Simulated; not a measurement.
The system is TiRh.

```
CELL_PARAMETERS angstrom
3.11520 0.00000 0.00000
0.00000 3.11520 0.00000
0.00000 0.00000 3.11520
ATOMIC_POSITIONS crystal
Rh 0.00000 0.00000 0.00000
Ti 0.50000 0.50000 0.50000
```

The cell comes from a database or a generator and needn't be the stable form of this composition.

```yaml
Program: an electronic-structure code
Task: relaxation of cell and atoms
Functional: RPBE
Dispersion: D3(BJ)
Potentials_or_basis: built-in PAW
Cutoff: "420 eV (not typed: the program's choice for these potentials)"
k_mesh: 9 × 9 × 9
Occupations: fermi-dirac, width 0.05 eV
Spin: no spin polarisation
```

At the start: volume 15.12 Å³/atom.

Where does the relaxation end?

It ends after 8 steps and the volume is 12.56 Å³/atom (-16.9 %); space group Pm-3m (No. 221, to 0.05 Å).

The path:
```csv
step,energy change (eV),largest force (eV/Å),volume (Å³)
1,0.0000,0.0000,30.23
2,-0.6914,0.0000,26.02
3,-0.7178,0.0000,24.82
4,-0.7208,0.0000,25.13
5,-0.7209,0.0000,25.12
6,-0.7165,0.0000,25.12
7,-0.7165,0.0000,25.12
8,-0.7165,0.0000,25.12
```

Final structure:
```xyz
2
Lattice="2.9288 0.0000 0.0000 0.0000 2.9288 0.0000 0.0000 0.0000 2.9288" Properties=species:S:1:pos:R:3 pbc="T T T"
Rh    0.0000    0.0000    0.0000
Ti    1.4644    1.4644    1.4644
```

Caveat: the volume moved by over 15 %; the plane-wave basis is chosen anew once the cell has moved, so the energies of steps on either side of that aren't comparable; pairwise dispersion overbinds metals, which lowers pressure and volume; the PAW data sets come from PBE, with cores solved anew for the run's functional, which leaves a small shift of forces and pressure.

Time and hardware: the RPBE+D3(BJ) cell relaxation behind this (2 atoms in its input) took 7.7 s of wall time on 2 threads of Arm Neoverse V1, with a peak memory of 0.32 GiB. The command was `dft run input.yaml --threads 2 --pin off --max-ram 5632MiB --backend cpu --events-out ev --progress --plain --runs-dir out`. The host was shared with other jobs. The program was a development build.
